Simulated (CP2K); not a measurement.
# Ge2Mo: single point with PBEsol

Crystal: Ge2Mo.

```xyz
3
Lattice="4.7187 0.0000 0.0000 2.3825 4.0730 0.0000 -3.5506 -2.0365 2.3477" Properties=species:S:1:pos:R:3 pbc="T T T"
Mo    0.0000    0.0000    0.0000
Ge    2.4025    1.3780    0.0000
Ge    4.6987    2.6950    0.0000
```

The cell comes from a database or a generator and needn't be the stable form of this composition.

```yaml
Program: CP2K 2026.2
Task: single point
Functional: PBEsol
Potentials_or_basis: POTENTIAL_UZH Mo GTH-PBE-q14, Ge GTH-PBE-q4; TZVP-MOLOPT-PBE-GTH basis
Density_cutoff: 6123 eV
k_mesh: 11 × 11 × 11
Occupations: fermi-dirac, width 0.05 eV
Spin: no spin polarisation
```

The pressure is 3.2 GPa. The largest force is 0.085 eV/Å. The band gap on the k mesh is none (metal or under the smearing width), the mulliken charges are Mo +0.04; Ge -0.02 e and the hirshfeld charges are Mo +0.09; Ge -0.04 e.

Forces in eV/Å, atoms in the order of the input:
```
Mo   0.000  0.000  0.000
Ge  -0.074 -0.042  0.000
Ge   0.074  0.042  0.000
```

Stress tensor (GPa, compression positive):
```
4.52 1.35 0.00
1.35 2.95 0.00
0.00 0.00 2.18
```

Levels at points of the mesh, in eV from the Fermi level:
```
           k point  band 8  band 9  band 10  band 11  band 12  band 13  band 14  band 15
(0.00, 0.00, 0.00)   -2.67   -2.31    -2.31     0.42     2.83     3.67     3.70     3.70
```

Run time: 2.2 min on 1 thread of Arm Neoverse V1, with other jobs on the host, peak memory 0.45 GiB.

Caveat: Mulliken charges move with the basis; the potentials were made for another functional, which shifts forces and pressure; the basis of atomic orbitals isn't converged, which shifts pressures, moduli and gaps.
